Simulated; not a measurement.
Crystal: EuCd2Sb2.

```xyz
5
Lattice="4.7439 0.0000 0.0000 -2.3720 4.1084 0.0000 0.0000 0.0000 7.7045" Properties=species:S:1:pos:R:3 pbc="T T T"
Eu    0.0000    0.0000    0.0000
Sb    0.0000    2.7389    1.8921
Sb    2.3720    1.3695    5.8124
Cd    0.0000    2.7389    4.8900
Cd    2.3720    1.3695    2.8145
```

The cell is a database's computed one.

* Program: an electronic-structure code
* Task: relaxation of cell and atoms
* Functional: PBE
* Dispersion: D4
* Potentials or basis: built-in PAW
* Cutoff: 420 eV (not typed: the program's choice for these potentials)
* k mesh: 7 × 7 × 4
* Occupations: fermi-dirac, width 0.05 eV
* Spin: collinear spin, ferromagnetic start
* Starting moments: [7.0, 0.0, 0.0, 0.0, 0.0] μB

At the start: volume 30.03 Å³/atom.

**Question.** Where does the relaxation end?

**Answer.** It ends after 5 steps and the volume is 28.86 Å³/atom (-3.9 %); space group P-3m1 (No. 164, to 0.05 Å); moment 6.97 μB per cell.

Step by step:
```
step  energy change (eV)  largest force (eV/Å)  volume (Å³)
   1              0.0000                0.1184       150.16
   2             -0.0387                0.0482       143.69
   3             -0.0403                0.0223       144.16
   4             -0.0404                0.0072       144.30
   5             -0.0384                0.0071       144.30
```

Final structure:
```yaml
crystal:
  lattice:
    - [4.72067, 0.00000, 0.00000]
    - [-2.36033, 4.08822, 0.00000]
    - [0.00000, 0.00000, 7.47711]
  atoms:
    - { symbol: Eu, position: [0.00000, 0.00000, 0.00000] }
    - { symbol: Sb, position: [0.33333, 0.66667, 0.23887] }
    - { symbol: Sb, position: [0.66667, 0.33333, 0.76113] }
    - { symbol: Cd, position: [0.33333, 0.66667, 0.63558] }
    - { symbol: Cd, position: [0.66667, 0.33333, 0.36442] }
```

Caveat: the plane-wave basis is chosen anew once the cell has moved, so the energies of steps on either side of that aren't comparable; a cell with one magnetic atom can't hold antiferromagnetic order, which such compounds often take; without U or exact exchange the f levels are misplaced, which can close gaps and shift moments and volumes.

Cost: the PBE+D4 cell relaxation behind this (5 atoms in its input) took 46 s of wall time on 2 threads of Intel Xeon 6975P-C (Granite Rapids), with a peak memory of 0.75 GiB. Launch command: `dft run input.yaml --threads 2 --pin off --max-ram 5632MiB --backend cpu --events-out ev --progress --plain --runs-dir out`. The host was shared, so the time is rough. The program was a development build.
